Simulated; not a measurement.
# NiO2: how the settings move a single-point run

Aim: see which settings change the result for NiO2, by how much, and at what cost.

Computed with an electronic-structure code (reference: DFT, r2SCAN, PAW with the program's default frozen-core files, scalar-relativistic, unless a step's input says otherwise).

## (1) The system as given

Symmetry: C2/m, No. 12, monoclinic system. The conventional cell has a = 4.875 Å, b = 2.814 Å, c = 4.802 Å, α = 90.00°, β = 109.55°, γ = 90.00°. Around Ni (site symmetry 2/m) lie 6 O at 1.92 to 1.95 Å. O (site symmetry m) has 3 Ni at 1.92 to 1.95 Å as nearest neighbours.

Cell or atoms stand a little off a more symmetric structure (R-3m at a tolerance of 0.3 Å), so results at this geometry aren't those of that ideal crystal.

Coordinates:

```xyz
3
Lattice="2.4377 -1.4070 0.0000 2.4377 1.4070 0.0000 -1.6073 0.0000 4.5253" Properties=species:S:1:pos:R:3 pbc="T T T"
Ni    0.0000    0.0000    0.0000
O     3.2268    0.0000    1.0453
O     0.0413    0.0000    3.4800
```

## (2) Baseline

Input file input.yaml:

```yaml
crystal:
  lattice:
    - [2.4377, -1.40705, 0.0]
    - [2.4377, 1.40705, 0.0]
    - [-1.6073222799, 0.0, 4.5253057372]
  atoms:
    - { symbol: Ni, position: [0.0, 0.0, 0.0], spin: 1.5 }
    - { symbol: O, position: [0.738, 0.738, 0.231] }
    - { symbol: O, position: [0.262, 0.262, 0.769] }
magnetization:
  spin_polarized: true
kpoints:
  mp_grid: { grid: [12, 12, 7] }
scf:
  occupations: { method: fermi_dirac, width: 0.05 }
hamiltonian:
  xc: r2scan
  pseudopotentials: { kind: paw }
output:
  forces: true
  stress: true
  eigenvalues: true
  hubbard: { sites: [{ species: Ni, l: d }] }
  populations: true
```

The run is started by

```bash
> dft run input.yaml --threads 2 --pin off --max-ram 6144MiB --backend cpu --events-out ev --progress --plain --runs-dir out
```

Excerpt of the output:

```text
[...]
Basis set: ecut = 500 eV, 791 PW (Γ), exchange–correlation on 96×96×144 points (64 copies of the dense FFT grid, shifted against one another)
[...]
Magnetic group: BNS 12.58 (UNI 65), of the structure as read, at distance tolerance 3.1e-5 Å
k-points: 277 of 1008
[...]
SCF iter   1: F=—  HF=-6977.780201 eV  |F-HF|=—  |Δ(HF+E_count)|=         —  Δρ=1.72e-1 (↑7.22e-2 ↓1.72e-1)  dr2=1.31e1  dr2_τ=4.31e-2  dr2_m=1.36e0  M=0.203 μB ∫|m|=1.007 μB  β_m=0.35  ethr=3.10e-3  ⟨swp⟩=5.6  Hψ=47984  notcnv=0
[...]
preconditioner: auto → none  [metal: Δε(μ)=0.000 eV  Ē_g=14.630 eV  σ=0.050 eV  W_gap=0.00  n_scr=8 (ndim 8)  ℏωp=31.3 eV  f_vac=0.064  D(μ)=1.37/eV (n_scr^D=16)  sad-step TF]
SCF iter   2: F=—  HF=-6978.710213 eV  |F-HF|=—  |Δ(HF+E_count)|=   9.30e-1  Δρ=7.69e-2 (↑5.13e-2 ↓7.69e-2)  dr2=1.37e0  dr2_τ=2.81e-2  dr2_m=7.78e-1  M=0.126 μB ∫|m|=0.994 μB  β_m=0.34  ethr=3.10e-3  ⟨swp⟩=3.6  Hψ=29098  notcnv=0  defer=245  κ⁻¹=1.0e0(r=1)
[...]
SCF iter  19: F=—  HF=-6979.606568 eV  |F-HF|=—  |Δ(HF+E_count)|=  5.37e-11  Δρ=1.06e-6 (↑1.06e-6 ↓9.66e-7)  dr2=6.73e-10  dr2_τ=4.00e-12  dr2_m=3.92e-11  M=-0.000 μB ∫|m|=0.000 μB  β_m=0.30  ethr=1.00e-12  ⟨swp⟩=2.0  Hψ=33395  notcnv=0  κ⁻¹=1.1e-6(r=8)
SCF iter  20: F=-6979.606568 eV  HF=-6979.606568 eV  |F-HF|=1.64e-11  |Δ(HF+E_count)|=  2.06e-10  Δρ=2.76e-7 (↑2.62e-7 ↓2.76e-7)  dr2=2.09e-11  dr2_τ=6.89e-13  dr2_m=1.33e-11  M=0.000 μB ∫|m|=0.000 μB  ethr=1.00e-12  ⟨swp⟩=2.2  Hψ=21729  notcnv=0
[...]
SCF converged after 20 iterations
Magnetization: 0.0000 μB (15.0000 up, 15.0000 down)
[...]
Free energy (F): -6979.606568 eV
[...]
E sigma→0 (E₀):  -6979.606568 eV
[...]
Fermi energy:    7.366715 eV
[...]
  P = ⅓ Tr σ = -18.4135 GPa (-184.135 kbar)
[...]
```

Wall time 53 s (2 threads of Arm Neoverse V1, shared host); peak memory 0.67 GiB.

## (3) Variant: occupations.method gaussian, occupations.width 0.15

Changes to input.yaml since step 2:

```diff
@@ -14,3 +14,3 @@
 scf:
-  occupations: { method: fermi_dirac, width: 0.05 }
+  occupations: { method: gaussian, width: 0.15 }
 hamiltonian:
@@ -22,3 +22,2 @@
   eigenvalues: true
-  hubbard: { sites: [{ species: Ni, l: d }] }
   populations: true
```

The run is started by

```bash
> dft run input.yaml --threads 2 --pin off --max-ram 6144MiB --backend cpu --events-out ev --progress --plain --runs-dir out
```

The program printed:

```text
Engine: dft
Pseudopotentials: kind: paw
Pseudopotential: Ni, paw, valence charge 18, recommended cutoff 500 eV (meta_gga)
Pseudopotential: O, paw, valence charge 6, recommended cutoff 500 eV (meta_gga)
Functional definition: r2SCAN
  parameter k0 = 0.174
  parameter k1 = 0.065
  parameter a1 = 4.9479
  exchange = r2scan_x(k0 = k0, k1 = k1, a1 = a1)
  correlation = r2scan_c
Crystal: 3 atoms, lattice volume = 31.043 Å³
Basis set: ecut = 500 eV, 791 PW (Γ), exchange–correlation on 96×96×144 points (64 copies of the dense FFT grid, shifted against one another)
Bands: 20, of which v1, the nominal top of the filled ones, is band 15 counted from 1 (14 counted from 0)
Symmetry: 4 space group operations
Space group: C2/m (ITA 12), of the structure as read, at distance tolerance 3.1e-5 Å
Magnetic group: BNS 12.58 (UNI 65), of the structure as read, at distance tolerance 3.1e-5 Å
k-points: 277 of 1008
Non-local potential: Ni, projectors of the file, l = 0: 3, l = 1: 2, l = 2: 3, l = 3: 1
Non-local potential: O, projectors of the file, l = 0: 2, l = 1: 2, l = 2: 1
PAW form: soft (Blöchl's): semilocal exchange-correlation on the pseudo side does not see the compensation charge
PAW frozen core: Ni, regenerated for the run's functional (the file was generated under x = pbe(κ = 0.804, μ = 0.2195149727645171), c = pbe(β = 0.06672455060314922))
PAW frozen core: O, regenerated for the run's functional (the file was generated under x = pbe(κ = 0.804, μ = 0.2195149727645171), c = pbe(β = 0.06672455060314922))
PAW one-centre angular grid: Ni, 590 points (default); XC on 160 Gauss nodes
PAW one-centre angular grid: O, 302 points (default); XC on 160 Gauss nodes
Initial density: superposition of atomic densities (chi_scale 0.1, normalization cell, long waves kept (reshape's long-wave potential 0.20 eV rms))
Starting moments: Σ|m| = 1.5 μB on 1 of 3 sites
Initial wavefunctions: pseudopotential atomic-orbital guess
Functional: x = r2scan, c = r2scan; τ floored in thin density (d = 2e-4 eV/Å³)
SCF iter   1: F=—  HF=-6977.784341 eV  |F-HF|=—  |Δ(HF+E_count)|=         —  Δρ=1.72e-1 (↑7.21e-2 ↓1.72e-1)  dr2=1.31e1  dr2_τ=4.29e-2  dr2_m=1.35e0  M=0.210 μB ∫|m|=1.004 μB  β_m=0.35  ethr=3.10e-3  ⟨swp⟩=5.5  Hψ=47049  notcnv=0
Mixer restart at iter 1: flushing history
preconditioner: auto → none  [metal: Δε(μ)=0.005 eV  Ē_g=14.628 eV  σ=0.150 eV  W_gap=0.02  n_scr=8 (ndim 8)  ℏωp=31.3 eV  f_vac=0.064  D(μ)=1.37/eV (n_scr^D=16)  sad-step TF]
SCF iter   2: F=—  HF=-6978.712886 eV  |F-HF|=—  |Δ(HF+E_count)|=   9.29e-1  Δρ=7.65e-2 (↑5.09e-2 ↓7.65e-2)  dr2=1.37e0  dr2_τ=2.81e-2  dr2_m=7.66e-1  M=0.134 μB ∫|m|=0.993 μB  β_m=0.34  ethr=3.10e-3  ⟨swp⟩=3.6  Hψ=29002  notcnv=0  defer=308  κ⁻¹=1.0e0(r=1)
SCF iter   3: F=—  HF=-6979.103092 eV  |F-HF|=—  |Δ(HF+E_count)|=   3.90e-1  Δρ=4.99e-2 (↑4.28e-2 ↓4.99e-2)  dr2=3.45e-1  dr2_τ=8.23e-3  dr2_m=4.26e-1  M=0.016 μB ∫|m|=0.909 μB  β_m=0.30  ethr=3.10e-3  ⟨swp⟩=2.0  Hψ=17822  notcnv=0  defer=306  κ⁻¹=2.6e-2(r=2)
SCF iter   4: F=—  HF=-6979.475279 eV  |F-HF|=—  |Δ(HF+E_count)|=   3.72e-1  Δρ=2.26e-2 (↑2.26e-2 ↓1.05e-2)  dr2=3.56e-2  dr2_τ=1.11e-3  dr2_m=6.37e-2  M=0.000 μB ∫|m|=0.729 μB  β_m=0.30  ethr=1.15e-3  ⟨swp⟩=3.0  Hψ=21099  notcnv=0  defer=325  κ⁻¹=5.0e-3(r=3)
SCF iter   5: F=—  HF=-6979.572065 eV  |F-HF|=—  |Δ(HF+E_count)|=         —  Δρ=2.03e-2 (↑2.03e-2 ↓1.51e-2)  dr2=1.00e-2  dr2_τ=6.93e-4  dr2_m=8.75e-2  M=0.000 μB ∫|m|=0.513 μB  β_m=0.30  ethr=1.19e-4  ⟨swp⟩=2.0  Hψ=22486  notcnv=0  defer=345
Mixer restart at iter 5: flushing history
SCF iter   6: F=—  HF=-6979.581827 eV  |F-HF|=—  |Δ(HF+E_count)|=   9.76e-3  Δρ=1.75e-2 (↑1.75e-2 ↓1.34e-2)  dr2=4.49e-3  dr2_τ=4.76e-4  dr2_m=6.68e-2  M=0.000 μB ∫|m|=0.459 μB  β_m=0.30  ethr=3.34e-5  ⟨swp⟩=1.8  Hψ=14803  notcnv=0  defer=366  κ⁻¹=1.0e0(r=1)
SCF iter   7: F=—  HF=-6979.601882 eV  |F-HF|=—  |Δ(HF+E_count)|=   2.01e-2  Δρ=6.54e-3 (↑5.63e-3 ↓6.54e-3)  dr2=2.75e-3  dr2_τ=1.21e-4  dr2_m=1.01e-2  M=0.000 μB ∫|m|=0.215 μB  β_m=0.30  ethr=1.50e-5  ⟨swp⟩=2.5  Hψ=22641  notcnv=0  defer=483  κ⁻¹=6.2e-3(r=2)
SCF iter   8: F=—  HF=-6979.603632 eV  |F-HF|=—  |Δ(HF+E_count)|=   1.75e-3  Δρ=3.12e-3 (↑2.21e-3 ↓3.12e-3)  dr2=5.40e-4  dr2_τ=3.74e-5  dr2_m=1.79e-3  M=0.000 μB ∫|m|=0.103 μB  β_m=0.30  ethr=9.18e-6  ⟨swp⟩=2.0  Hψ=20842  notcnv=0  defer=481  κ⁻¹=2.7e-3(r=3)
SCF iter   9: F=—  HF=-6979.605054 eV  |F-HF|=—  |Δ(HF+E_count)|=   1.42e-3  Δρ=1.74e-3 (↑1.43e-3 ↓1.74e-3)  dr2=9.68e-4  dr2_τ=1.18e-5  dr2_m=2.69e-4  M=-0.000 μB ∫|m|=0.039 μB  β_m=0.30  ethr=1.80e-6  ⟨swp⟩=2.0  Hψ=20227  notcnv=0  defer=482  κ⁻¹=1.7e-3(r=4)
SCF iter  10: F=—  HF=-6979.605969 eV  |F-HF|=—  |Δ(HF+E_count)|=   9.15e-4  Δρ=1.21e-3 (↑9.29e-4 ↓1.21e-3)  dr2=3.74e-4  dr2_τ=6.45e-6  dr2_m=1.59e-4  M=-0.000 μB ∫|m|=0.030 μB  β_m=0.30  ethr=1.80e-6  ⟨swp⟩=2.7  Hψ=17022  notcnv=0  defer=481  κ⁻¹=1.0e-3(r=5)
SCF iter  11: F=—  HF=-6979.606519 eV  |F-HF|=—  |Δ(HF+E_count)|=   5.51e-4  Δρ=2.48e-4 (↑2.41e-4 ↓2.48e-4)  dr2=1.55e-5  dr2_τ=2.65e-7  dr2_m=6.94e-6  M=-0.000 μB ∫|m|=0.004 μB  β_m=0.30  ethr=1.25e-6  ⟨swp⟩=2.0  Hψ=17914  notcnv=0  defer=482  κ⁻¹=1.1e-5(r=6)
SCF iter  12: F=—  HF=-6979.606547 eV  |F-HF|=—  |Δ(HF+E_count)|=   2.75e-5  Δρ=2.03e-4 (↑1.42e-4 ↓2.03e-4)  dr2=1.66e-5  dr2_τ=5.97e-8  dr2_m=1.07e-6  M=-0.000 μB ∫|m|=0.000 μB  β_m=0.30  ethr=5.17e-8  ⟨swp⟩=2.1  Hψ=17410  notcnv=0  defer=481  κ⁻¹=5.6e-6(r=7)
SCF iter  13: F=—  HF=-6979.606569 eV  |F-HF|=—  |Δ(HF+E_count)|=   2.17e-5  Δρ=5.63e-5 (↑3.79e-5 ↓5.63e-5)  dr2=1.32e-6  dr2_τ=6.91e-9  dr2_m=1.76e-7  M=-0.000 μB ∫|m|=0.000 μB  β_m=0.30  ethr=5.17e-8  ⟨swp⟩=2.1  Hψ=17853  notcnv=0  defer=481  κ⁻¹=1.6e-6(r=8)
SCF iter  14: F=—  HF=-6979.606568 eV  |F-HF|=—  |Δ(HF+E_count)|=   9.17e-8  Δρ=1.82e-5 (↑1.82e-5 ↓1.76e-5)  dr2=1.65e-7  dr2_τ=3.13e-9  dr2_m=3.07e-8  M=-0.000 μB ∫|m|=0.000 μB  β_m=0.30  ethr=4.39e-9  ⟨swp⟩=2.4  Hψ=15175  notcnv=0  defer=481  κ⁻¹=5.2e-7(r=8)
SCF iter  15: F=—  HF=-6979.606568 eV  |F-HF|=—  |Δ(HF+E_count)|=   5.49e-8  Δρ=8.06e-6 (↑8.06e-6 ↓7.12e-6)  dr2=1.85e-8  dr2_τ=5.13e-10  dr2_m=7.55e-9  M=-0.000 μB ∫|m|=0.000 μB  β_m=0.30  ethr=5.49e-10  ⟨swp⟩=2.2  Hψ=17768  notcnv=0  defer=481  κ⁻¹=4.6e-6(r=8)
SCF iter  16: F=—  HF=-6979.606568 eV  |F-HF|=—  |Δ(HF+E_count)|=  5.15e-10  Δρ=4.43e-6 (↑3.56e-6 ↓4.43e-6)  dr2=8.40e-9  dr2_τ=6.79e-11  dr2_m=1.80e-9  M=-0.000 μB ∫|m|=0.000 μB  β_m=0.30  ethr=6.17e-11  ⟨swp⟩=2.1  Hψ=18176  notcnv=0  defer=481  κ⁻¹=4.4e-7(r=8)
SCF iter  17: F=—  HF=-6979.606568 eV  |F-HF|=—  |Δ(HF+E_count)|=   3.23e-9  Δρ=1.86e-6 (↑1.82e-6 ↓1.86e-6)  dr2=1.09e-9  dr2_τ=1.90e-11  dr2_m=6.09e-10  M=-0.000 μB ∫|m|=0.000 μB  β_m=0.30  ethr=2.80e-11  ⟨swp⟩=2.2  Hψ=18072  notcnv=0  defer=481  κ⁻¹=4.4e-7(r=8)
SCF iter  18: F=—  HF=-6979.606568 eV  |F-HF|=—  |Δ(HF+E_count)|=  9.16e-10  Δρ=1.11e-6 (↑1.11e-6 ↓7.84e-7)  dr2=6.01e-10  dr2_τ=4.97e-12  dr2_m=1.15e-10  M=0.000 μB ∫|m|=0.000 μB  β_m=0.30  ethr=3.63e-12  ⟨swp⟩=2.1  Hψ=18689  notcnv=0  defer=481  κ⁻¹=6.4e-8(r=8)
SCF iter  19: F=-6979.606568 eV  HF=-6979.606568 eV  |F-HF|=6.04e-10  |Δ(HF+E_count)|=  3.37e-11  Δρ=1.24e-6 (↑1.11e-6 ↓1.24e-6)  dr2=1.22e-9  dr2_τ=5.84e-12  dr2_m=1.79e-11  M=-0.000 μB ∫|m|=0.000 μB  ethr=2.00e-12  ⟨swp⟩=6.8  Hψ=41844  notcnv=0
SCF 1 converged in 19 iterations: F = -6979.606568 eV  dr2 = 1.22e-9
WARN: the starting moments were not kept: the SCF closed with an absolute magnetisation of 7.2e-6 μB, where they sum to 1.5 μB in size (1 site). That is at most 0.1 of that sum. Measured as dr2_m measures the in/out step, that magnetisation stands 4.4e-11 eV from none, at or under the dr2_threshold of 1.0e-7 eV: it is no larger than a step whose dr2_m would equal this threshold. The system may hold no moment; this SCF shows only that its start led to no more than that. To try another start: raise the starting moments (crystal.atoms[].spin, magnetization.per_species, magnetization.initial_magnetization, or on a non-collinear deck that types none of these the spinor_matrix: blocks that start its atoms; where the total moment is fixed, keep their sum and leave initial_magnetization as it is; typed ones take the place of any that the run laid by itself, positive ones on a crystal's lanthanoids without a Hubbard term where scf.initial_density.shell_occupations: [] is typed) or, if the notice of its spin-set hold's release reads "site moments contracting" or "site moments show no strong build", lengthen the hold (scf.mixing.spin_hold: { on: { confirm: 4 } }). Each may lead to a state that holds a moment. A second SCF, from the converged charge density, with the starting moments and any scf.initial_density.shell_occupations laid on it anew, would have followed, and was not run: the deck does not ask for one (magnetization.retry_lost_moments is false, the default). To let it run, set magnetization.retry_lost_moments: true and run the deck again, where that key's refused combinations let it; where memory then withholds it, that run's warning says so.
this state was not tested for a lower state beside it, because the mixer in use, unlike msr1, does not test its closes by its own steps (another_mixer; see scf.mixing.algorithm and scf.lower_state_search)
SCF converged after 19 iterations
Magnetization: -0.0000 μB (15.0000 up, 15.0000 down)
Absolute magnetization: 0.0000 μB (∫|ρ↑−ρ↓|, with the PAW one-centre terms)
Spin contamination: 0.0000 ħ² per cell (⟨S²⟩ above its minimum at these occupations)
Per-site moments (μB) at R_I (Å): [(4.4698691991406804e-7, 0.79293863372698), (-1.2152446880316702e-7, 0.79293863372698), (-1.2152446876039715e-7, 0.79293863372698)]
Free energy (F): -6979.606568 eV
Harris-Foulkes:  -6979.606568 eV  (|F-HF|=6.04e-10)
Internal energy: -6979.606568 eV  (E = F + TS)
E sigma→0 (E₀):  -6979.606568 eV
Fermi energy:    7.336127 eV
--- Per-component energies (eV) ---
  E_band       = -534.135441
  E_kinetic    = 619.744189
  E_local      = -5702.883828  (includes V_loc(G=0)·N_el)
  E_nonlocal   = 725.027629
  E_hartree    = 2368.783720
  E_xc         = -222.785870
  E_vxc        = -324.060178  (∫ρ·V_xc dr)
  E_paw        = -1951.560958  (= ΣΔE_a)
  E_vpaw       = -611.446497  (= ΣTr[D̂ρ^β])
  E_aug_tail   = 0.002518  (compensation charges beyond the density's cutoff)
  E_vtau       = 21.915834  (kinetic-family band-sum trace: ∫τ·v_τ [+ j·A + Jᵃ·Aᵃ] dr)
  E_ewald      = -2815.570016
  E_core_change = -0.363950  (= ΣΔE_core)
  E_smearing   = -0.000000  (= −TS)
  E_closure    = 0.000000  (closes the sum)
  Σ components = -6979.606568   (vs F -6979.606568, Δ=0.00e0)
--- Forces (eV/Å), atoms counted from 1 ---
  atom   1  Ni     0.00000000     0.00000000    -0.00000000
  atom   2  O      0.24037908    -0.00000000    -2.21305269
  atom   3  O     -0.24037908     0.00000000     2.21305269
  max |Σ_I F_I| component: 2.78e-17 eV/Å
--- Stress (GPa, compression-positive) ---
      -17.233924      -0.000000       2.494160
       -0.000000     -15.886736      -0.000000
        2.494160      -0.000000     -22.118958
  P = ⅓ Tr σ = -18.4132 GPa (-184.132 kbar)
--- Band table (eV; the first three rows and the last of 554) ---
  k-point 0 ↑: bands = ["-100.8770", "-59.7915", "-59.7685", "-59.6586", "-13.0217", "-11.0850", "1.0773", "2.1826", "2.2498", "4.6260", "4.6899", "5.9922", "6.1368", "6.2090", "6.5588", "8.9909", "9.1263", "14.9909", "18.7014", "23.4391"]
  k-point 1 ↑: bands = ["-100.8771", "-59.7915", "-59.7685", "-59.6586", "-12.9842", "-11.1433", "1.2226", "2.1884", "2.2541", "4.6271", "4.6911", "5.8292", "6.1154", "6.1931", "6.4917", "8.9999", "9.1399", "15.2552", "18.6475", "23.4277"]
  k-point 2 ↑: bands = ["-100.8770", "-59.7915", "-59.7685", "-59.6586", "-12.8908", "-11.2824", "1.5941", "2.2017", "2.2641", "4.6297", "4.6941", "5.3624", "6.0675", "6.1568", "6.4119", "9.0200", "9.1698", "15.9207", "18.4286", "23.4395"]
  k-point 276 ↓: bands = ["-100.8732", "-59.8115", "-59.8020", "-59.6522", "-11.3812", "-11.2414", "0.9395", "2.5480", "2.5966", "2.9075", "4.8283", "5.0157", "5.0204", "5.1110", "5.7533", "8.4222", "8.9927", "20.0636", "20.5165", "22.6128"]
--- Löwdin populations: 3 sites ---
  site symbol       q [e]    m [muB]
     0     Ni     16.6885     0.0000
     1      O      6.5954    -0.0000
     2      O      6.5954    -0.0000
  spilling = 0.004025 (of n_electrons = 30.000000)
```

Run time: 50 s. Hardware: 2 threads of Arm Neoverse V1, shared host; peak memory 0.68 GiB.

Changing the smearing hardly moves the energy: 0.0 meV/atom. Cost: 19 SCF cycles against 20.

## (4) Side by side

```
                                                   run     ending       energy change  pressure (GPa)  gap (eV)  force (eV/Å)  cycles  time
                                             reference  converged                   0           -18.4      1.17          2.23      20  53 s
1: occupations.method gaussian, occupations.width 0.15  converged  0.0 meV/atom (σ→0)           -18.4      1.17          2.23      19  50 s
```

Times don't compare one to one where runs were asked for different outputs or read a saved state (see the inputs); cycles may leave out searches for a lower state.

Residual by cycle in the longest SCF loop of each run; runs are numbered as in the table. The quantity is the density residual dr2, in eV.

```
cycle  reference    run 1
    1       13.1     13.1
    3      0.345    0.345
    4     0.0355   0.0356
    6    0.00448  0.00449
    8     5.9e-4   5.4e-4
   10     5.8e-4   3.7e-4
   11     1.2e-5   1.6e-5
   13     3.3e-6   1.3e-6
   15     3.7e-8   1.9e-8
   17    3.0e-10   1.1e-9
   18    4.9e-10  6.0e-10
   20    2.1e-11        -
```

Changing the smearing leaves the energy as it was (0.0 meV/atom). Cost: 19 SCF cycles against 20. The structure is not at rest: the sound run finds -18 GPa, so these are no properties of the relaxed crystal. 
